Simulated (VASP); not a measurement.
A run of VASP 6.6.1:

File INCAR:

```
SYSTEM = NiH
  PREC = Accurate
  ENCUT = 520
  EDIFF = 1E-7
  ISMEAR = 0
  SIGMA = 0.1
  LREAL = .FALSE.
  LASPH = .TRUE.
  NELM = 80
  ALGO = Normal
  ISIF = 2
  LWAVE = .FALSE.
  LCHARG = .FALSE.
  GGA = PE
  NBANDS = 19
```

File KPOINTS:

```
regular mesh
0
G
  16 16 12
  0 0 0
```

POSCAR

```
NiH
1.0
    1.7772486587      1.7772486587      0.0000000000
   -1.7772486587      1.7772486587      0.0000000000
    0.0000000000      0.0000000000      3.8224803612
Ni H
2 2
Direct
    0.0000000000      0.0000000000      0.0000000000
    0.5000000000      0.5000000000      0.5000000000
    0.5000000000      0.5000000000      0.0000000000
    0.0000000000      0.0000000000      0.5000000000
```

Potentials or basis: VASP PAW PBE potentials, release 64 (Ni, H).

Run with:

```console
$ cat potpaw_PBE.64/Ni/POTCAR potpaw_PBE.64/H/POTCAR > POTCAR
$ mpirun -np 1 vasp_std > vasp.out
```

Hardware: 1 thread of Intel(R) Xeon(R) Platinum 8375C CPU @ 2.90GHz (Ice Lake), with other jobs on the host.

Task: Estimate the wall time of this run.

Result: Run time: 92 s on 1 thread of Intel(R) Xeon(R) Platinum 8375C CPU @ 2.90GHz (Ice Lake), with other jobs on the host, peak memory 0.23 GiB. Counts: scf iterations 14, k points 315.
